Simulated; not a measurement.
# Migration of F in BeS

Level of theory: DFT PBEsol, scalar-relativistic, plane waves, PAW. Run with 420 eV cutoff, 2×2×2 k-mesh, shifted by half a step, Gaussian smearing of 0.02 eV, no spin polarisation.

In a supercell of 32 host sites with charge -1, interstitial F hops to an equivalent place, moving 3.13 Å between the relaxed ends. Climbing-image nudged elastic band at fixed cell with images 0 (start) to 6 (end), the path measured over all atoms, converged to 0.05 eV/Å; the order of the saddle wasn't checked, and the small cell leaves errors of about a tenth of an eV.

Start:

```xyz
33
Lattice="-4.8377 -4.8377 4.8377 4.8377 -4.8377 -4.8377 4.8377 4.8377 4.8377" Properties=species:S:1:pos:R:3 pbc="T T T"
Be    4.9929   -2.2854   -2.2862
Be    2.2731   -5.0068    2.5653
Be    2.4122   -2.4408    0.0239
Be    4.8172    0.0208    0.0205
Be    2.4399   -2.4096    4.8606
Be    4.8137   -2.4409    2.4270
Be    2.4397   -4.8151   -2.4095
Be    2.4182   -7.2558   -0.0464
Be   -0.0238   -2.4110    2.3971
Be    2.4183   -0.0457    2.4194
Be    4.8853    2.4188    2.4185
Be   -2.4252   -4.8143    2.3975
Be   -0.0450   -4.7927   -0.0492
Be   -0.0440   -0.0486    4.8822
Be    2.2749    2.5641    4.6696
Be    0.0517    0.0431    0.0435
S     6.0148   -1.1774    1.3066
S     3.6597   -3.5955   -3.5952
S     3.6217   -1.2208    3.6209
S     1.2221   -3.6220   -1.2163
S     3.5337   -1.1794   -1.1789
S     1.1837   -6.0249    1.0244
S     3.5937   -3.6614    1.2448
S     3.8167    3.6511    3.6520
S     1.2223   -1.2160    6.0534
S    -1.2446   -3.5930    1.1771
S     1.2179   -1.2216    1.2160
S     3.5995    1.2383    1.2379
S     1.1773   -3.5305    3.6604
S    -3.6200   -3.6224    3.6162
S    -1.2152   -1.2166    3.6168
S     1.1846    1.0259    3.6506
F     1.3155    3.5291    3.5274
```

Atom 33 jumps to (3.529, 1.315, 3.527) Å.

Question: Give the energy along the band and the structure at its top.

Answer:
| image | path (Å) | E − E(0) (eV) | F x (Å) | F y (Å) | F z (Å) | force on F (eV/Å) |
| --- | --- | --- | --- | --- | --- | --- |
| 0 | 0.00 | 0.000 | 1.315 | 3.529 | 3.527 | 0.00 |
| 1 | 0.64 | 0.376 | 1.627 | 3.211 | 3.318 | 1.04 |
| 2 | 1.27 | 1.238 | 2.013 | 2.824 | 3.131 | 1.08 |
| 3 | 1.91 | 1.634 | 2.419 | 2.419 | 3.051 | 0.01 |
| 4 | 2.55 | 1.238 | 2.824 | 2.013 | 3.131 | 1.08 |
| 5 | 3.18 | 0.376 | 3.211 | 1.627 | 3.318 | 1.04 |
| 6 | 3.82 | 0.000 | 3.529 | 1.315 | 3.527 | 0.00 |

Barrier 1.63 eV. Image 3:
```xyz
33
Lattice="-4.8377 -4.8377 4.8377 4.8377 -4.8377 -4.8377 4.8377 4.8377 4.8377" Properties=species:S:1:pos:R:3 pbc="T T T"
Be    4.8409   -2.4818   -2.3232
Be    2.4819   -4.8412    2.5149
Be    2.4187   -2.4190    0.0066
Be    4.8282    0.0092    0.0109
Be    2.4187   -2.4190    4.8443
Be    4.8601   -2.4072    2.3944
Be    2.4070   -4.8605   -2.4435
Be    2.4188   -7.2566    0.0502
Be   -0.0227   -2.4307    2.3942
Be    2.3559    0.0032    2.5145
Be    4.8342    2.4819    2.5149
Be   -2.4072   -4.8153    2.3944
Be    0.0092   -4.8472    0.0109
Be   -0.1806   -0.1806    4.9522
Be    2.4164    2.4164    4.5908
Be    0.1803    0.1803    0.1138
S     6.0653   -1.2280    1.1398
S     3.6265   -3.5893   -3.5910
S     3.6425   -1.2172    3.6363
S     1.2170   -3.6429   -1.2015
S     3.6205   -1.1952   -1.2014
S     1.1851   -6.0230    1.2288
S     3.5889   -3.6266    1.2468
S     3.9308    3.9308    3.7607
S     1.2111   -1.2488    6.0845
S    -1.2280   -3.6102    1.1398
S     1.2485   -1.2112    1.2467
S     3.6524    1.1851    1.2288
S     1.1949   -3.6207    3.6362
S    -3.5520   -3.5520    3.6205
S    -1.2857   -1.2857    3.6205
S     0.9067    0.9067    3.7612
F     2.4187    2.4187    3.0508
```

Cost: 1 run of about 19 core-minutes, on Arm Neoverse V1 (shared hosts).